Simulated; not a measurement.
Density of states of LiZn

```cif
data_structure
_symmetry_space_group_name_H-M 'Fd-3m:1'
_symmetry_Int_Tables_number 227
_cell_length_a 6.0636
_cell_length_b 6.0636
_cell_length_c 6.0636
_cell_angle_alpha 90.000
_cell_angle_beta 90.000
_cell_angle_gamma 90.000
_cell_volume 222.95
loop_
_atom_site_label
_atom_site_type_symbol
_atom_site_symmetry_multiplicity
_atom_site_Wyckoff_symbol
_atom_site_fract_x
_atom_site_fract_y
_atom_site_fract_z
_atom_site_occupancy
Li1 Li 8 a 0.25000 0.25000 0.25000 1
Zn1 Zn 8 b 0.25000 0.75000 0.25000 1
```

The runs use the primitive cell with vectors (0.000, 3.032, 3.032), (3.032, 0.000, 3.032), (3.032, 3.032, 0.000) Å, to which the k mesh refers.

The cell is the one relaxed in the Materials Project (mp-1934), not relaxed further here; entries there can be hypothetical.

These are results of an electronic-structure code, DFT, LDA, all-electron LAPW, scalar-relativistic, not measurements.

Numerical set-up: a Γ-centred 10×10×10 k mesh, Fermi–Dirac smearing of 0.03 eV, basis error target 1 meV/atom, no spin polarisation.

States per eV and cell, averaged over 0.4 eV, from -7.8 to 3.2 eV, with energies (bin centres) from the Fermi level; empty bins are left out. The partial columns, the largest 3 alone, are projections on Löwdin-orthogonalised atomic shells (those that the program's projection atoms carry: the occupied ones and, for some elements, an empty d or f shell; other empty shells have no column), summed over atoms of an element. Weights on diffuse s and p shells depend on that basis and aren't pure angular character.

| E (eV) | total | Zn 3d | Zn 4s | Li 2s |
| --- | --- | --- | --- | --- |
| -7.7 | 0.12 | 0.01 | 0.05 | 0.05 |
| -7.3 | 24.47 | 23.20 | 0.91 | 0.30 |
| -6.9 | 15.96 | 15.57 | 0.22 | 0.14 |
| -6.5 | 10.31 | 10.06 | 0.12 | 0.12 |
| -6.1 | 0.73 | 0.27 | 0.27 | 0.17 |
| -5.7 | 0.87 | 0.21 | 0.47 | 0.18 |
| -5.3 | 1.10 | 0.20 | 0.72 | 0.16 |
| -4.9 | 0.80 | 0.10 | 0.59 | 0.09 |
| -4.5 | 0.54 | 0.05 | 0.42 | 0.05 |
| -4.1 | 0.11 | 0.01 | 0.09 | 0.01 |
| -3.7 | 0.36 | 0.02 | 0.26 | 0.06 |
| -3.3 | 1.49 | 0.04 | 0.88 | 0.46 |
| -2.9 | 0.79 | 0.02 | 0.48 | 0.22 |
| -2.5 | 0.56 | 0.01 | 0.34 | 0.14 |
| -2.1 | 0.41 | 0.01 | 0.24 | 0.09 |
| -1.7 | 0.69 | 0.01 | 0.22 | 0.34 |
| -1.3 | 1.36 | 0.02 | 0.26 | 0.74 |
| -0.9 | 1.50 | 0.02 | 0.25 | 0.56 |
| -0.5 | 1.49 | 0.02 | 0.22 | 0.47 |
| -0.1 | 1.34 | 0.01 | 0.18 | 0.36 |
| 0.3 | 1.19 | 0.01 | 0.15 | 0.26 |
| 0.7 | 1.04 | 0.01 | 0.12 | 0.18 |
| 1.1 | 0.87 | 0.01 | 0.09 | 0.12 |
| 1.5 | 0.71 | 0.00 | 0.07 | 0.07 |
| 1.9 | 0.51 | 0.00 | 0.06 | 0.04 |
| 2.3 | 0.30 | 0.00 | 0.04 | 0.02 |
| 2.7 | 0.21 | 0.00 | 0.03 | 0.01 |
| 3.1 | 0.52 | 0.01 | 0.10 | 0.25 |

(1) Where is the centre of the filled Zn 3d states between -14 eV and the top of the filled states?

Answers

(1) -6.97 eV from the Fermi level.

Timing: the run behind this (4 atoms in its input) took 24 s of wall time on one thread (processor not recorded). The program was a development build.
